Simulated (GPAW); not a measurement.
# HfN (P6_3/mmc) in GPAW: settings compared, part 2 of 2

GPAW 26.7.0. The steps go on from the part before.

### 3 Relaxation of cell and atoms, PBEsol+D3(BJ)+ATM

run.py reads:

```python
from ase import Atoms
from ase.calculators.mixing import SumCalculator
from ase.filters import FrechetCellFilter
from ase.io import write
from ase.optimize import BFGS
from dftd3.ase import DFTD3
from gpaw import GPAW, PW, setup_paths

setup_paths.insert(0, '.')

atoms = Atoms(['Hf', 'Hf', 'N', 'N'],
              cell=[[3.1339080219, 0.0, 0.0],
                    [-1.566954011, 2.7140439601, 0.0],
                    [0.0, 0.0, 5.41676772]],
              scaled_positions=[[0.3333333333, 0.6666666667, 0.25],
                                [0.6666666667, 0.3333333333, 0.75],
                                [0.0, 0.0, 0.5],
                                [0.0, 0.0, 0.0]],
              pbc=True)

calc = GPAW(mode=PW(800),
            xc='PBEsol',
            kpts={'size': (7, 7, 4), 'gamma': True},
            occupations={'name': 'fermi-dirac', 'width': 0.05},
            nbands=33,
            convergence={'density': 1e-05, 'forces': 0.0001},
            maxiter=150,
            txt='gpaw.txt')
atoms.calc = SumCalculator([calc, DFTD3(damping='d3bj', params_tweaks=dict(method='pbesol', atm=True))])
opt = BFGS(FrechetCellFilter(atoms), trajectory='relax.traj', logfile='-')
done = opt.run(fmax=0.02, steps=60)
calc.write('gs.gpw')
write('result.traj', atoms)
print('Converged:', done)
print('Cell:', atoms.cell.cellpar().round(4))
print('Volume:', round(atoms.get_volume(), 4))
print(atoms.get_scaled_positions().round(5))
```

Potentials or basis: PAW data sets generated in the run's folder for this functional, pw.

The run is started by

```sh
$ gpaw-setup -f PBEsol Hf N
$ OMP_NUM_THREADS=1 python run.py
```

gpaw.txt:

```text
__  _  _
 | _ |_)|_||  |
 |__||  | ||/\| - 26.7.0

Input parameters:
  mode=PW(ecut=800.0),
  convergence={'density': 1e-05, 'forces': 0.0001},
  kpts=MonkhorstPack(size=(7, 7, 4), gamma=True),
  maxiter=150,
  nbands=33,
  occupations=Occupations(name='fermi-dirac', width=0.05),
  xc=XC(name='PBEsol')

Diagonalizing LCAO Hamiltonian
Converting LCAO to pw mode

            Hf

       N Hf

       N

Atoms  # Å, Bohr magnetons
|   | symbol |         x |        y |        z |    initial magnetic moments |
|---|--------|-----------|----------|----------|-----------------------------|
| 0 |     Hf | -0.000000 | 1.809363 | 1.354192 | ( 0.0000,  0.0000,  0.0000) |
| 1 |     Hf |  1.566954 | 0.904681 | 4.062576 | ( 0.0000,  0.0000,  0.0000) |
| 2 |      N |  0.000000 | 0.000000 | 2.708384 | ( 0.0000,  0.0000,  0.0000) |
| 3 |      N |  0.000000 | 0.000000 | 0.000000 | ( 0.0000,  0.0000,  0.0000) |

Unit cell  # Å
| periodic |         x |        y |        z |  lengths |     angles |
|----------|-----------|----------|----------|----------|------------|
|      yes |  3.133908 | 0.000000 | 0.000000 | 3.133908 |  90.000000 |
|      yes | -1.566954 | 2.714044 | 0.000000 | 3.133908 |  90.000000 |
|      yes |  0.000000 | 0.000000 | 5.416768 | 5.416768 | 120.000000 |

Number of symmetries: 12
Symmetry operations  # r_c * U_cc + t_c -> r_c
|    | kind |            matrix            |
|----|------|------------------------------|
|  0 |  σ   |  1, 1, 0,  0,-1, 0,  0, 0, 1 |
|  1 |  S6  |  1, 1, 0, -1, 0, 0,  0, 0,-1 |
|  2 |  E   |  1, 0, 0,  0, 1, 0,  0, 0, 1 |
|  3 |  C2  |  1, 0, 0, -1,-1, 0,  0, 0,-1 |
|  4 |  C2  |  0, 1, 0,  1, 0, 0,  0, 0,-1 |
|  5 |  C3  |  0, 1, 0, -1,-1, 0,  0, 0, 1 |
|  6 |  S6  |  0,-1, 0,  1, 1, 0,  0, 0,-1 |
|  7 |  σ   |  0,-1, 0, -1, 0, 0,  0, 0, 1 |
|  8 |  σ   | -1, 0, 0,  1, 1, 0,  0, 0, 1 |
[... 137 lines left out ...]
SCF iterations
|iter     | |      energy | eigst |  dens |force |
|---------|-|-------------|-------|-------|------|
|iter:   1| |  -44.371084 | -0.04 |       |      |
|iter:   2| |  -43.325743 | -2.08 | -0.92 |      |
|iter:   3| |  -40.885346 | -1.26 | -0.98 |      |
|iter:   4| |  -40.895156 | -2.86 | -1.64 |      |
|iter:   5| |  -40.909199 | -3.11 | -1.86 |      |
|iter:   6| |  -40.909332c| -4.48 | -2.89 |      |
|iter:   7| |  -40.909045c| -4.77 | -3.09 |      |
|iter:   8| |  -40.909039c| -6.15 | -3.51 |      |
|iter:   9| |  -40.909039c| -7.63c| -4.16 |      |
|iter:  10| |  -40.909039c| -8.10c| -4.99 |      |
|iter:  11| |  -40.909039c| -9.06c| -5.62c|      |
|iter:  12| |  -40.909039c|-10.02c| -6.33c|-4.91c|

Converged in 12 steps
Energy contributions relative to reference atoms: (reference = -822476.690814)

Energy contributions:
  Kinetic:          39.355130
  Coulomb:         -40.007646
  Zero:             -0.540023
  External:          0.000000
  Xc:              -39.711180
  Entropy:          -0.010639
  Spinorbit:         0.000000
  ----------------------------
  Free energy:     -40.914359
  Extrapolated:    -40.909039
[... 38 lines left out ...]
Forces  # eV/Ang
|        x |        y |        z |
|----------|----------|----------|
|  0.00000 |  0.00000 | -0.00000 |  # Hf   0
| -0.00000 | -0.00000 |  0.00000 |  # Hf   1
|  0.00000 |  0.00000 |  0.00000 |  # N    2
|  0.00000 |  0.00000 |  0.00000 |  # N    3

Interpolating wave functions to new cell

            Hf

       N Hf

       N

Atoms  # Å, Bohr magnetons
|   | symbol |         x |        y |        z |    initial magnetic moments |
|---|--------|-----------|----------|----------|-----------------------------|
| 0 |     Hf | -0.000000 | 1.806551 | 1.351712 | ( 0.0000,  0.0000,  0.0000) |
| 1 |     Hf |  1.564519 | 0.903276 | 4.055135 | ( 0.0000,  0.0000,  0.0000) |
| 2 |      N |  0.000000 | 0.000000 | 2.703423 | ( 0.0000,  0.0000,  0.0000) |
| 3 |      N |  0.000000 | 0.000000 | 0.000000 | ( 0.0000,  0.0000,  0.0000) |

Unit cell  # Å
| periodic |         x |         y |         z |  lengths |     angles |
|----------|-----------|-----------|-----------|----------|------------|
|      yes |  3.129039 | -0.000000 |  0.000000 | 3.129039 |  90.000000 |
|      yes | -1.564519 |  2.709827 | -0.000000 | 3.129039 |  90.000000 |
|      yes |  0.000000 | -0.000000 |  5.406847 | 5.406847 | 120.000000 |

Number of symmetries: 12
Symmetry operations  # r_c * U_cc + t_c -> r_c
|    | kind |            matrix            |
|----|------|------------------------------|
|  0 |  σ   |  1, 1, 0,  0,-1, 0,  0, 0, 1 |
|  1 |  S6  |  1, 1, 0, -1, 0, 0,  0, 0,-1 |
|  2 |  E   |  1, 0, 0,  0, 1, 0,  0, 0, 1 |
|  3 |  C2  |  1, 0, 0, -1,-1, 0,  0, 0,-1 |
|  4 |  C2  |  0, 1, 0,  1, 0, 0,  0, 0,-1 |
|  5 |  C3  |  0, 1, 0, -1,-1, 0,  0, 0, 1 |
|  6 |  S6  |  0,-1, 0,  1, 1, 0,  0, 0,-1 |
|  7 |  σ   |  0,-1, 0, -1, 0, 0,  0, 0, 1 |
|  8 |  σ   | -1, 0, 0,  1, 1, 0,  0, 0, 1 |
[... 137 lines left out ...]
SCF iterations
|iter     | |      energy | eigst |  dens |force |
|---------|-|-------------|-------|-------|------|
|iter:   1| |  -40.911525 | -2.61 |       |      |
|iter:   2| |  -40.911253 | -5.26 | -2.57 |      |
|iter:   3| |  -40.910121c| -4.48 | -2.62 |      |
|iter:   4| |  -40.910132c| -5.67 | -3.35 |      |
|iter:   5| |  -40.910141c| -7.10 | -3.91 |      |
|iter:   6| |  -40.910141c| -7.82c| -4.37 |      |
|iter:   7| |  -40.910141c| -8.85c| -5.42c|      |
|iter:   8| |  -40.910141c| -9.40c| -5.83c|-4.19c|

Converged in 8 steps
Energy contributions relative to reference atoms: (reference = -822476.690814)

Energy contributions:
  Kinetic:          41.168076
  Coulomb:         -41.512145
  Zero:             -0.537554
  External:          0.000000
  Xc:              -40.023216
  Entropy:          -0.010603
  Spinorbit:         0.000000
  ----------------------------
  Free energy:     -40.915443
  Extrapolated:    -40.910141
[... 28 lines left out ...]
No gap
No difference between direct/indirect transitions

Stress tensor  # eV/Ang^3
|         x |        y |         z |
|-----------|----------|-----------|
|  0.001802 | 0.000000 | -0.000000 |
|  0.000000 | 0.001802 |  0.000000 |
| -0.000000 | 0.000000 |  0.007598 |

Forces  # eV/Ang
|       x |        y |        z |
|---------|----------|----------|
| 0.00000 |  0.00000 | -0.00004 |  # Hf   0
| 0.00000 |  0.00000 |  0.00004 |  # Hf   1
| 0.00000 | -0.00000 |  0.00000 |  # N    2
| 0.00000 |  0.00000 |  0.00000 |  # N    3

Interpolating wave functions to new cell

            Hf

       N Hf

       N

Atoms  # Å, Bohr magnetons
|   | symbol |         x |         y |        z |    initial magnetic moments |
|---|--------|-----------|-----------|----------|-----------------------------|
| 0 |     Hf | -0.000000 |  1.796314 | 1.342532 | ( 0.0000,  0.0000,  0.0000) |
| 1 |     Hf |  1.555654 |  0.898157 | 4.027608 | ( 0.0000,  0.0000,  0.0000) |
| 2 |      N |  0.000000 | -0.000000 | 2.685070 | ( 0.0000,  0.0000,  0.0000) |
| 3 |      N | -0.000000 |  0.000000 | 0.000000 | ( 0.0000,  0.0000,  0.0000) |

Unit cell  # Å
| periodic |         x |         y |         z |  lengths |     angles |
|----------|-----------|-----------|-----------|----------|------------|
|      yes |  3.111308 |  0.000000 |  0.000000 | 3.111308 |  90.000000 |
|      yes | -1.555654 |  2.694471 | -0.000000 | 3.111308 |  90.000000 |
|      yes |  0.000000 | -0.000000 |  5.370140 | 5.370140 | 120.000000 |

Number of symmetries: 12
Symmetry operations  # r_c * U_cc + t_c -> r_c
|    | kind |            matrix            |
|----|------|------------------------------|
|  0 |  σ   |  1, 1, 0,  0,-1, 0,  0, 0, 1 |
|  1 |  S6  |  1, 1, 0, -1, 0, 0,  0, 0,-1 |
|  2 |  E   |  1, 0, 0,  0, 1, 0,  0, 0, 1 |
|  3 |  C2  |  1, 0, 0, -1,-1, 0,  0, 0,-1 |
|  4 |  C2  |  0, 1, 0,  1, 0, 0,  0, 0,-1 |
|  5 |  C3  |  0, 1, 0, -1,-1, 0,  0, 0, 1 |
|  6 |  S6  |  0,-1, 0,  1, 1, 0,  0, 0,-1 |
|  7 |  σ   |  0,-1, 0, -1, 0, 0,  0, 0, 1 |
|  8 |  σ   | -1, 0, 0,  1, 1, 0,  0, 0, 1 |
[... 137 lines left out ...]
SCF iterations
|iter     | |      energy | eigst |  dens |force |
|---------|-|-------------|-------|-------|------|
|iter:   1| |  -40.915833 | -1.49 |       |      |
|iter:   2| |  -40.912121 | -4.15 | -2.02 |      |
|iter:   3| |  -40.896403 | -3.36 | -2.06 |      |
|iter:   4| |  -40.896513c| -4.58 | -2.83 |      |
|iter:   5| |  -40.896629c| -6.03 | -3.46 |      |
|iter:   6| |  -40.896636c| -6.83 | -3.99 |      |
|iter:   7| |  -40.896636c| -7.90c| -4.79 |      |
|iter:   8| |  -40.896636c| -7.68c| -4.77 |      |
|iter:   9| |  -40.896636c| -7.94c| -5.30c|      |
|iter:  10| |  -40.896636c| -9.35c| -6.09c|-5.32c|

Converged in 10 steps
Energy contributions relative to reference atoms: (reference = -822476.690814)

Energy contributions:
  Kinetic:          47.990269
  Coulomb:         -47.167129
  Zero:             -0.528901
  External:          0.000000
  Xc:              -41.185615
  Entropy:          -0.010518
  Spinorbit:         0.000000
  ----------------------------
  Free energy:     -40.901895
  Extrapolated:    -40.896636
[... 28 lines left out ...]
No gap
No difference between direct/indirect transitions

Stress tensor  # eV/Ang^3
|         x |         y |         z |
|-----------|-----------|-----------|
| -0.030388 | -0.000000 |  0.000000 |
| -0.000000 | -0.030388 |  0.000000 |
|  0.000000 |  0.000000 | -0.028352 |

Forces  # eV/Ang
|        x |        y |        z |
|----------|----------|----------|
| -0.00000 |  0.00000 |  0.00004 |  # Hf   0
|  0.00000 | -0.00000 | -0.00004 |  # Hf   1
| -0.00000 |  0.00000 |  0.00000 |  # N    2
| -0.00000 |  0.00000 |  0.00000 |  # N    3

# Writing to gs.gpw (mode='')
```

It took 1.8 min on 1 thread of Arm Neoverse V2, shared host; peak memory 0.3 GiB.

What came out:

* Free energy: -42.3388 eV
* Relaxed volume: 11.25 Å³/atom
* Relaxed cell: a = 3.111 Å, b = 3.111 Å, c = 5.370 Å, α = 90.00°, β = 90.00°, γ = 120.00°
* Space group after relaxing (to 0.05 Å): P6_3/mmc (No. 194)
* Energy gained by relaxing: 4.3 meV/atom
* Ionic steps: 3
* Pressure after relaxing: 0.1 GPa
* Band gap on the k mesh: none (metal or under the smearing width)
* Dispersion energy per atom: -0.359 eV

Stress tensor (GPa, compression positive):
```
 0.26  0.00  0.00
 0.00  0.26  0.00
 0.00  0.00 -0.08
```

Step by step:
```csv
step,energy change (eV),largest force (eV/Å),pressure (GPa),volume (Å³)
1,0.0000,0.0000,-6.42,46.07
2,-0.0075,0.0000,-5.07,45.85
3,-0.0173,0.0000,0.15,45.02
```

Final structure:
```xyz
4
Lattice="3.1113 0.0000 0.0000 -1.5557 2.6945 0.0000 0.0000 0.0000 5.3701" Properties=species:S:1:pos:R:3 pbc="T T T"
Hf    0.0000    1.7963    1.3425
Hf    1.5557    0.8982    4.0276
N     0.0000    0.0000    2.6851
N     0.0000    0.0000    0.0000
```

Caveat: the real-space grid changes only in steps as the cell moves; pairwise dispersion overbinds metals, which lowers pressure and volume.
